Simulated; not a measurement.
**Ag: the effect of functional**

The system is Ag.

```
Ag
1.0
     2.98747    0.00000    0.00000
    -1.49373    2.58722    0.00000
     0.00000    0.00000    4.88395
Ag
2
Direct
  0.66667 0.33333 0.75000
  0.33333 0.66667 0.25000
```

This isn't the form of Ag at room conditions, which is fcc.

The cell isn't the ideal one: volume scaled by 1.06.

Alike in all runs:

| Property | Result |
| --- | --- |
| Program | unnamed code |
| Task | single point |
| Potentials or basis | all-electron LAPW, scalar-relativistic |
| Cutoff | 222 eV (chosen from the basis error) |
| Basis error allowed | 0.001 eV/atom |
| k mesh | 10 × 10 × 6 |
| Occupations | fermi-dirac, width 0.05 eV |
| Spin | no spin polarisation |

```csv
functional,pressure (GPa)
LDA,?
PBEsol,-10.0
r2SCAN,-6.7
```

Task: What does the run with functional LDA give?

Result: Pressure -14.0 GPa.

Time and hardware: 3 timed runs behind this (inputs of 2 atoms) needed 11 to 18 s of wall time each, on one thread of Intel Xeon at 2.7 GHz. The hosts were shared, and the program was a development build.
